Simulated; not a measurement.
Deforming RbScS2

```
CELL_PARAMETERS angstrom
1.91495 1.10560 7.55200
-1.91495 1.10560 7.55200
0.00000 -2.21119 7.55200
ATOMIC_POSITIONS crystal
Rb 0.00000 0.00000 0.00000
Sc 0.50000 0.50000 0.50000
S 0.22811 0.22811 0.22811
S 0.77189 0.77189 0.77189
```

Atoms are numbered in the order listed.

The structure is an experimental refinement, used without relaxation.

Theory: DFT, PBE, all-electron LAPW, scalar-relativistic.

Settings: a Γ-centred 9×9×9 k mesh, Fermi–Dirac smearing of 0.01 eV, basis error target 0.5 meV/atom, no spin polarisation.

The unchanged cell is at 1.40 GPa, so energy changes include a term −P ΔV where the volume moves.

Semilocal functionals give too small gaps.

x, y and z are the Cartesian axes of the cell as listed; fractional coordinates follow a strain, and an engineering shear is twice the off-diagonal strain component.

Question: One change gave: energy change +20 meV/atom; stress change (xx, yy, zz, yz, xz, xy) 1.12, -0.13, 0.60, 1.93, 2.59, 2.08 GPa, compression positive; change of the force on S3 (0.232, 0.205, 0.043) eV/Å; gap on the k mesh 1.76 → 1.65 eV. Which change was it?
A. x and y strained by -2 %, z held
B. atom 2 (Sc) moved by (0.0289, 0.0289, 0.0289) Å
C. equal xy, yz and zx engineering shear strains of -4 %

Answer: C. For x and y strained by -2 %, z held: energy change +18 meV/atom; stress change (xx, yy, zz, yz, xz, xy) 3.08, 3.08, 1.73, 0.00, 0.00, 0.00 GPa, compression positive; change of the force on S3 (0.000, 0.000, 0.203) eV/Å; gap on the k mesh 1.76 → 1.65 eV. For atom 2 (Sc) moved by (0.0289, 0.0289, 0.0289) Å: energy change +2 meV/atom; stress change (xx, yy, zz, yz, xz, xy) 0.08, 0.02, 0.02, 0.03, 0.06, 0.04 GPa, compression positive; change of the force on Sc2 (-0.116, -0.114, -0.332) eV/Å; gap on the k mesh 1.76 → 1.75 eV.

Question: What force constant does this one finite step give for Sc2 along its displacement (all its periodic images move with it)?

Answer: k = −ΔF·u/|u|² = 6.49 eV/Å², so the force pulls the atom back.

Time and hardware: 4 timed runs behind this (inputs of 4 atoms) took 1.8 to 19 min of wall time each, on one thread of Arm Neoverse V1 (where recorded). Some hosts were shared with other jobs. The program was a development build.
